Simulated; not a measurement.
InRh:

```xyz
2
Lattice="3.1960 0.0000 0.0000 0.0000 3.1960 0.0000 0.0000 0.0000 3.1960" Properties=species:S:1:pos:R:3 pbc="T T T"
In    1.5980    1.5980    1.5980
Rh    0.0000    0.0000    0.0000
```

* Program: an electronic-structure code
* Task: relaxation of cell and atoms
* Functional: PBEsol
* Dispersion: D3(BJ)-ATM
* Potentials or basis: built-in PAW
* Cutoff: 420 eV (not typed: the program's choice for these potentials)
* k mesh: 8 × 8 × 8
* Occupations: fermi-dirac, width 0.05 eV
* Spin: no spin polarisation

At the start: volume 16.32 Å³/atom.

Q: Where does the relaxation end?

A: It ends after 4 steps and the volume is 15.82 Å³/atom (-3.1 %); space group Pm-3m (No. 221, to 0.05 Å).

Step by step:
| step | energy change (eV) | largest force (eV/Å) | volume (Å³) |
| --- | --- | --- | --- |
| 1 | 0.0000 | 0.0000 | 32.65 |
| 2 | -0.0182 | 0.0000 | 31.73 |
| 3 | -0.0184 | 0.0000 | 31.63 |
| 4 | -0.0178 | 0.0000 | 31.63 |

Final structure:
```
In Rh
1.0
     3.16253    0.00000    0.00000
     0.00000    3.16253    0.00000
     0.00000    0.00000    3.16253
In Rh
1 1
Direct
  0.50000 0.50000 0.50000
  0.00000 0.00000 0.00000
```

Caveat: the plane-wave basis is chosen anew once the cell has moved, so the energies of steps on either side of that aren't comparable; pairwise dispersion overbinds metals, which lowers pressure and volume; the PAW data sets come from PBE, with cores solved anew for the run's functional, which leaves a small shift of forces and pressure.

Timing: the run behind this (2 atoms in its input) took 4.2 s (wall time) on 2 threads of Intel Xeon Platinum 8375C (Ice Lake), with a peak memory of 0.39 GiB. Launch command: `dft run input.yaml --threads 2 --pin off --max-ram 5632MiB --backend cpu --events-out ev --progress --plain --runs-dir out`. The host was shared, and the program was a development build.
